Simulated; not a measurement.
EuZn2P2

Method: PBE, scalar-relativistic; collinear spin; PAW, 420 eV, 8×8×4 k-mesh, Gaussian smearing of 0.05 eV; PAW files: the program's generated set soft_2.

```yaml
crystal:
  lattice:
    - [4.08625, 0.00000, 0.00000]
    - [-2.04313, 3.53880, 0.00000]
    - [0.00000, 0.00000, 6.86337]
  atoms:
    - { symbol: Eu, position: [0.00000, 0.00000, 0.00000] }
    - { symbol: P, position: [0.66667, 0.33333, 0.73332] }
    - { symbol: P, position: [0.33333, 0.66667, 0.26668] }
    - { symbol: Zn, position: [0.66667, 0.33333, 0.36469] }
    - { symbol: Zn, position: [0.33333, 0.66667, 0.63531] }
```

The chain of runs began from a structure of the Materials Project database, expanded in volume; all values here are this work's own. Such entries can be computed or ordered models and not known phases.

The geometry is fixed. Moments are started on Eu in several ways. q is the propagation vector of an order in a doubled cell, in units of this cell's reciprocal vectors; doubled cells take an equivalent mesh or are counted from a ferromagnetic run in the same cell, unless said otherwise. Energies count from the first row, the state in which the cell was relaxed.

The starts:
- ferromagnetic
- no spin polarisation
- antiparallel, q = (0, 0, 1/2)
- antiparallel, q = (0, 1/2, 0)
- antiparallel, q = (0, 1/2, 1/2)

(1) Which start ends lowest?

Answer:

(1) Lowest: ferromagnetic, though «antiparallel, q = (0, 0, 1/2)» lies within 1.0 meV/atom, too near to part.

| start | largest typed moment (μB) | ΔE (meV/atom) | gap on the mesh (eV) | P (GPa) | final spin moments (μB) |
| --- | --- | --- | --- | --- | --- |
| ferromagnetic | 7.00 | 0.0 | metal | 0.0 | Eu 6.72 |
| no spin polarisation | 0.00 | 1411.4 | metal | -2.5 | none |
| antiparallel, q = (0, 0, 1/2) | 7.00 | 1.0 | metal | 0.1 | Eu 6.73, -6.73 |
| antiparallel, q = (0, 1/2, 0) | 7.00 | 5.7 | metal | 0.2 | Eu 6.71, -6.71 |
| antiparallel, q = (0, 1/2, 1/2) | 7.00 | 5.6 | metal | 0.2 | Eu 6.71, -6.71 |

The program noted a lower state or an instability beside: antiparallel, q = (0, 1/2, 0); antiparallel, q = (0, 1/2, 1/2). The lower rows of the table may be what it saw.

The atoms aren't at rest in: no spin polarisation (forces up to 0.26 eV/Å), so relaxing would lower that row.

The row without spin polarisation prices the pairing of the open shell's electrons, not a magnetic ordering energy.

Only orders that fit these small cells were tried, so the real crystal's order may be another.

Hund's first rule gives Eu²⁺ with 7 f electrons 7 unpaired spins, a spin moment of 7 μB; the run has 6.72 μB on Eu (atomic spheres) and 6.86 f electrons on orthogonalised orbitals. The moment is close to the ion's, so in this run the shell is localised and nearly fully polarised.

Semilocal functionals without a Hubbard U often give a metal, as here, for f-electron compounds that are insulators. Spin–orbit coupling, which matters for such heavy elements, is left out. Site moments are of spin, integrated over atomic spheres.

The open shells may stand above their lowest state.

Cost: 7 of the runs behind this (inputs of 5 to 10 atoms) took 6.5 to 97 s of wall time each (median 32 s), on 4 threads of AMD EPYC 7R43 (Zen 3). Among them: PBE single point (5 runs, 5 to 10 atoms), 6.5 to 97 s each; PBE cell relaxation (5 atoms), 32 s. Launch command: `dft run input.yaml --threads 4 --pin off --max-ram 7168MiB --backend cpu --events-out ev --progress --plain --runs-dir out`. The times give a sense of scale, and aren't a controlled comparison. The hosts were shared, and the program was a development build.
